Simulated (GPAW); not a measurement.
# CsI (Pm-3m) in GPAW: notebook, part 2 of 2

GPAW 26.7.0.

### 3 Equation of state, r2SCAN

run.py reads:

```python
from ase import Atoms
from ase.eos import EquationOfState
from ase.io import Trajectory
from ase.units import GPa
from gpaw import GPAW, PW

atoms = Atoms(['Cs', 'I'],
              cell=[[4.5667, 0.0, 0.0],
                    [0.0, 4.5667, 0.0],
                    [0.0, 0.0, 4.5667]],
              scaled_positions=[[0.0, 0.0, 0.0],
                                [0.5, 0.5, 0.5]],
              pbc=True)

traj = Trajectory('eos.traj', 'w')
volumes, energies = [], []
for x in [0.94, 0.96, 0.98, 1.0, 1.02, 1.04, 1.06]:
    a = atoms.copy()
    a.set_cell(atoms.cell * x**(1 / 3), scale_atoms=True)
    calc = GPAW(mode=PW(600),
                xc='MGGA_X_R2SCAN+MGGA_C_R2SCAN',
                kpts={'size': (6, 6, 6), 'gamma': True},
                occupations={'name': 'fermi-dirac', 'width': 0.05},
                nbands=16,
                convergence={'density': 1e-05, 'energy': 1e-05},
                maxiter=150,
                txt=f'eos-{x:.2f}.txt')
    a.calc = calc
    energies.append(a.get_potential_energy(force_consistent=True))
    volumes.append(a.get_volume())
    p = -a.get_stress()[:3].mean() / GPa
    calc.write(f'eos-{x:.2f}.gpw')
    traj.write(a)
    print(f'{x:.2f} {volumes[-1]:10.4f} A^3 {energies[-1]:14.6f} eV {p:9.3f} GPa', flush=True)

v0, e0, B = EquationOfState(volumes, energies, eos='birchmurnaghan').fit()
print(f'V0 = {v0:.4f} A^3, E0 = {e0:.6f} eV, B0 = {B / GPa:.2f} GPa')
```

Potentials or basis: GPAW PAW data sets (gpaw-data 1.2.1), pw.

Run with:

```bash
$ OMP_NUM_THREADS=1 python run.py
```

Output:

```text
__  _  _
 | _ |_)|_||  |
 |__||  | ||/\| - 26.7.0

Input parameters:
  mode=PW(ecut=600.0),
  convergence={'density': 1e-05, 'energy': 1e-05},
  kpts=MonkhorstPack(size=(6, 6, 6), gamma=True),
  maxiter=150,
  nbands=16,
  occupations=Occupations(name='fermi-dirac', width=0.05),
  xc=XC(name='MGGA_X_R2SCAN+MGGA_C_R2SCAN')

Diagonalizing LCAO Hamiltonian
Converting LCAO to pw mode
    .----------.
   /|          |
  / |          |
 *  |          |
 |  |   I      |
 |  |          |
 |  .----------.
 | /          /
 |/          /
 Cs---------*

Atoms  # Å, Bohr magnetons
|   | symbol |        x |        y |        z |    initial magnetic moments |
|---|--------|----------|----------|----------|-----------------------------|
| 0 |     Cs | 0.000000 | 0.000000 | 0.000000 | ( 0.0000,  0.0000,  0.0000) |
| 1 |      I | 2.252490 | 2.252490 | 2.252490 | ( 0.0000,  0.0000,  0.0000) |

Unit cell  # Å
| periodic |        x |        y |        z |  lengths |    angles |
|----------|----------|----------|----------|----------|-----------|
|      yes | 4.504980 | 0.000000 | 0.000000 | 4.504980 | 90.000000 |
|      yes | 0.000000 | 4.504980 | 0.000000 | 4.504980 | 90.000000 |
|      yes | 0.000000 | 0.000000 | 4.504980 | 4.504980 | 90.000000 |

Number of symmetries: 48
Symmetry operations  # r_c * U_cc + t_c -> r_c
|    | kind |            matrix            |
|----|------|------------------------------|
|  0 |  E   |  1, 0, 0,  0, 1, 0,  0, 0, 1 |
|  1 |  σ   |  1, 0, 0,  0, 1, 0,  0, 0,-1 |
|  2 |  σ   |  1, 0, 0,  0, 0, 1,  0, 1, 0 |
|  3 |  C4  |  1, 0, 0,  0, 0, 1,  0,-1, 0 |
|  4 |  C4  |  1, 0, 0,  0, 0,-1,  0, 1, 0 |
|  5 |  σ   |  1, 0, 0,  0, 0,-1,  0,-1, 0 |
|  6 |  σ   |  1, 0, 0,  0,-1, 0,  0, 0, 1 |
|  7 |  C2  |  1, 0, 0,  0,-1, 0,  0, 0,-1 |
|  8 |  σ   |  0, 1, 0,  1, 0, 0,  0, 0, 1 |
|  9 |  C2  |  0, 1, 0,  1, 0, 0,  0, 0,-1 |
| 10 |  C3  |  0, 1, 0,  0, 0, 1,  1, 0, 0 |
| 11 |  S6  |  0, 1, 0,  0, 0, 1, -1, 0, 0 |
| 12 |  S6  |  0, 1, 0,  0, 0,-1,  1, 0, 0 |
| 13 |  C3  |  0, 1, 0,  0, 0,-1, -1, 0, 0 |
| 14 |  C4  |  0, 1, 0, -1, 0, 0,  0, 0, 1 |
| 15 |  S4  |  0, 1, 0, -1, 0, 0,  0, 0,-1 |
| 16 |  C3  |  0, 0, 1,  1, 0, 0,  0, 1, 0 |
| 17 |  S6  |  0, 0, 1,  1, 0, 0,  0,-1, 0 |
| 18 |  σ   |  0, 0, 1,  0, 1, 0,  1, 0, 0 |
| 19 |  C4  |  0, 0, 1,  0, 1, 0, -1, 0, 0 |
| 20 |  C2  |  0, 0, 1,  0,-1, 0,  1, 0, 0 |
| 21 |  S4  |  0, 0, 1,  0,-1, 0, -1, 0, 0 |
| 22 |  S6  |  0, 0, 1, -1, 0, 0,  0, 1, 0 |
| 23 |  C3  |  0, 0, 1, -1, 0, 0,  0,-1, 0 |
| 24 |  S6  |  0, 0,-1,  1, 0, 0,  0, 1, 0 |
| 25 |  C3  |  0, 0,-1,  1, 0, 0,  0,-1, 0 |
| 26 |  C4  |  0, 0,-1,  0, 1, 0,  1, 0, 0 |
[... 102 lines left out ...]
      lmax: 2
    cutoffs:
      filter: 2.06  # [Å]
      core: 2.90  # [Å]
    projectors
    | kind |    occ | energy [eV] | rcut [Å] |
    |------|--------|-------------|----------|
    |   5s |  2.000 |     -17.382 |    1.164 |
    |   5p |  5.000 |      -7.088 |    1.164 |
    |    s |        |       9.829 |    1.164 |
    |    p |        |      20.123 |    1.164 |
    |    d |        |       0.000 |    1.164 |

    Using partial waves for I as LCAO basis

Reference energy: -405340.872152  # eV

eigensolver:
  PPCG
  Converge bands: occupied
  niter=2

density mixing:
  MSR1-Mixer
  Pratt-step length: 0.05
  Maximum mixing coefficient: 0.75
  Old densities: 10
  SVD Regularization: 0.005
  Good broyden scale: 1.0
  Trust region scale: 1.0
  Backstep threshold: 4.0
  History deletion threshold: 6.0
  Fourier metric: weight=20.0, sigma=0.015

occupation numbers:
  Fermi-Dirac:
    width: 0.0500  # eV

poisson solver:
  ecut: 4800.0  # eV

xc functional:
  name: MGGA_X_R2SCAN+MGGA_C_R2SCAN with 2 nearest neighbor stencil

convergence criteria:
- Maximum integral of absolute [dens]ity change: 1e-05 electrons / valence electron
- Maximum [total energy] change in last 3 cyles: 1e-05 eV / valence electron
- Maximum integral of absolute [eigenst]ate change: 4e-08 eV^2 / valence electron
maximum number of iterations: 150

SCF iterations
|iter     | |      energy | eigst |  dens |
|---------|-|-------------|-------|-------|
|iter:   1| |  -40.519263 | -0.81 |       |
|iter:   2| |  -36.985142 | -1.72 | -1.27 |
|iter:   3| |  -36.838421 | -2.09 | -1.28 |
|iter:   4| |  -36.838135 | -2.80 | -1.45 |
|iter:   5| |  -36.800309 | -2.86 | -1.48 |
|iter:   6| |  -36.798144 | -4.11 | -2.03 |
|iter:   7| |  -36.797390 | -4.36 | -2.22 |
|iter:   8| |  -36.797396 | -5.78 | -3.08 |
|iter:   9| |  -36.797399c| -6.48 | -3.59 |
|iter:  10| |  -36.797399c| -7.97c| -4.61 |
|iter:  11| |  -36.797399c| -8.34c| -5.20c|

Converged in 11 steps
Energy contributions relative to reference atoms: (reference = -405340.872152)

Energy contributions:
  Kinetic:          -9.888816
  Coulomb:          10.962615
  Zero:             -0.822114
  External:          0.000000
  Xc:              -37.049084
  Entropy:          -0.000000
  Spinorbit:         0.000000
  ----------------------------
  Free energy:     -36.797399
  Extrapolated:    -36.797399

dipole moment: (-25.241031, -25.241031, -25.241031)  # |e|*Ang

Fermi level: 3.918
Eigenvalues  # (at kpt = [0.000, 0.000, 0.000])
| band index |      eig [eV] | occ [0-2] |
|------------|---------------|-----------|
|          0 |       -18.265 |     2.000 |
|          1 |        -8.386 |     2.000 |
|          2 |        -4.626 |     2.000 |
|          3 |        -4.626 |     2.000 |
|          4 |        -4.626 |     2.000 |
|          5 |         2.534 |     2.000 |
[... 8 lines left out ...]
|         14 |        13.582 |     0.000 |
|         15 |        13.582 |     0.000 |

Gap: 4.552 eV
Transition (v -> c):
  (s=0, k=16, n=7, [0.50, 0.50, 0.00]) -> (s=0, k=0, n=8, [0.00, 0.00, 0.00])
Direct/indirect transitions are different
Direct gap: 4.632 eV
Transition at: (s=0, k=0, n=7, [0.00, 0.00, 0.00])

Stress tensor  # eV/Ang^3
|         x |         y |         z |
|-----------|-----------|-----------|
| -0.006659 |  0.000000 |  0.000000 |
|  0.000000 | -0.006659 |  0.000000 |
|  0.000000 |  0.000000 | -0.006659 |

# Writing to eos-0.96.gpw (mode='')
```

eos-0.94.txt:

```text
SCF iterations
|iter     | |      energy | eigst |  dens |
|---------|-|-------------|-------|-------|
|iter:   1| |  -40.508326 | -0.80 |       |
|iter:   2| |  -36.966237 | -1.72 | -1.28 |
|iter:   3| |  -36.822461 | -2.10 | -1.28 |
|iter:   4| |  -36.822213 | -2.79 | -1.45 |
|iter:   5| |  -36.785426 | -2.88 | -1.49 |
[... 47 lines left out ...]
  (s=0, k=16, n=7, [0.50, 0.50, 0.00]) -> (s=0, k=0, n=8, [0.00, 0.00, 0.00])
Direct/indirect transitions are different
Direct gap: 4.589 eV
Transition at: (s=0, k=0, n=7, [0.00, 0.00, 0.00])

Stress tensor  # eV/Ang^3
|         x |         y |         z |
|-----------|-----------|-----------|
| -0.009066 |  0.000000 |  0.000000 |
|  0.000000 | -0.009066 |  0.000000 |
|  0.000000 |  0.000000 | -0.009066 |

# Writing to eos-0.94.gpw (mode='')
```

Results:

| Quantity | Value |
| --- | --- |
| Equilibrium volume | 49.16 Å³/atom (rough: see the caveat) |
| Bulk modulus | 12.2 GPa (rough) |

Energy against volume, from the lowest point:
| volume (Å³/atom) | energy (meV/atom) |
| --- | --- |
| 44.762 | 18.06 |
| 45.714 | 10.58 |
| 46.666 | 5.26 |
| 47.619 | 1.86 |
| 48.571 | 0.18 |
| 49.523 | 0.00 |
| 50.476 | 1.17 |

Caveat: the PAW data sets were made with another functional, which shifts forces and pressure a little. Spin-orbit coupling is left out, which matters for the levels of Cs, I.

### 4 Equation of state, PBE+D3(BJ)

run.py reads:

```python
from ase.calculators.mixing import SumCalculator
from ase.eos import EquationOfState
from ase.io import Trajectory, read
from ase.units import GPa
from dftd3.ase import DFTD3
from gpaw import GPAW, PW

atoms = read('POSCAR')

traj = Trajectory('eos.traj', 'w')
volumes, energies = [], []
for x in [0.94, 0.96, 0.98, 1.0, 1.02, 1.04, 1.06]:
    a = atoms.copy()
    a.set_cell(atoms.cell * x**(1 / 3), scale_atoms=True)
    calc = GPAW(mode=PW(600),
                xc='PBE',
                kpts={'size': (6, 6, 6), 'gamma': True},
                occupations={'name': 'fermi-dirac', 'width': 0.05},
                nbands=16,
                convergence={'density': 1e-05, 'energy': 1e-05},
                maxiter=150,
                txt=f'eos-{x:.2f}.txt')
    a.calc = SumCalculator([calc, DFTD3(method='pbe', damping='d3bj')])
    energies.append(a.get_potential_energy())
    volumes.append(a.get_volume())
    p = -a.get_stress()[:3].mean() / GPa
    calc.write(f'eos-{x:.2f}.gpw')
    traj.write(a)
    print(f'{x:.2f} {volumes[-1]:10.4f} A^3 {energies[-1]:14.6f} eV {p:9.3f} GPa', flush=True)

v0, e0, B = EquationOfState(volumes, energies, eos='birchmurnaghan').fit()
print(f'V0 = {v0:.4f} A^3, E0 = {e0:.6f} eV, B0 = {B / GPa:.2f} GPa')
```

POSCAR reads:

```
CsI
1.0
    4.5667000000      0.0000000000      0.0000000000
    0.0000000000      4.5667000000      0.0000000000
    0.0000000000      0.0000000000      4.5667000000
Cs I
1 1
Direct
    0.0000000000      0.0000000000      0.0000000000
    0.5000000000      0.5000000000      0.5000000000
```

Run with:

```bash
$ OMP_NUM_THREADS=1 python run.py
```

The run converged. Its results:

| Quantity | Value |
| --- | --- |
| Equilibrium volume | 47.61 Å³/atom |
| Bulk modulus | 12.1 GPa |
| Pressure derivative of the bulk modulus | 5.0 |

Energy against volume, from the lowest point:
| volume (Å³/atom) | energy (meV/atom) |
| --- | --- |
| 44.762 | 7.28 |
| 45.714 | 3.09 |
| 46.666 | 0.73 |
| 47.619 | 0.00 |
| 48.571 | 0.71 |
| 49.523 | 2.69 |
| 50.476 | 5.81 |

Spin-orbit coupling is left out, which matters for the levels of Cs, I.

### 5 Equation of state, PBE+D3

Edit run.py of step 4 so:

```diff
@@ -2,3 +2,4 @@
 from ase.eos import EquationOfState
-from ase.io import Trajectory, read
+from ase.io import Trajectory
+from ase.spacegroup import crystal
 from ase.units import GPa
@@ -7,3 +8,10 @@
 
-atoms = read('POSCAR')
+# Cs 1a
+# I 1b
+atoms = crystal(['Cs', 'I'],
+                basis=[[0.0, 0.0, 0.0],
+                       [0.5, 0.5, 0.5]],
+                spacegroup=221, setting=1,  # Pm-3m
+                cellpar=[4.5667, 4.5667, 4.5667, 90.0, 90.0, 90.0],
+                primitive_cell=True)
 
@@ -22,3 +30,3 @@
                 txt=f'eos-{x:.2f}.txt')
-    a.calc = SumCalculator([calc, DFTD3(method='pbe', damping='d3bj')])
+    a.calc = SumCalculator([calc, DFTD3(method='pbe', damping='d3zero')])
     energies.append(a.get_potential_energy())
```

Run with:

```bash
$ OMP_NUM_THREADS=1 python run.py
```

It converged, with:

- Equilibrium volume: 50.96 Å³/atom (rough: see the caveat)
- Bulk modulus: 9.1 GPa (rough)

Energy against volume, from the lowest point:
```tsv
volume (Å³/atom)	energy (meV/atom)
44.762	27.18
45.714	18.66
46.666	11.97
47.619	6.93
48.571	3.34
49.523	1.07
50.476	0.00
```

Caveat: the minimum lies near or beyond the end of the volumes run. The run has no spin-orbit coupling, so splittings on Cs, I are missing.
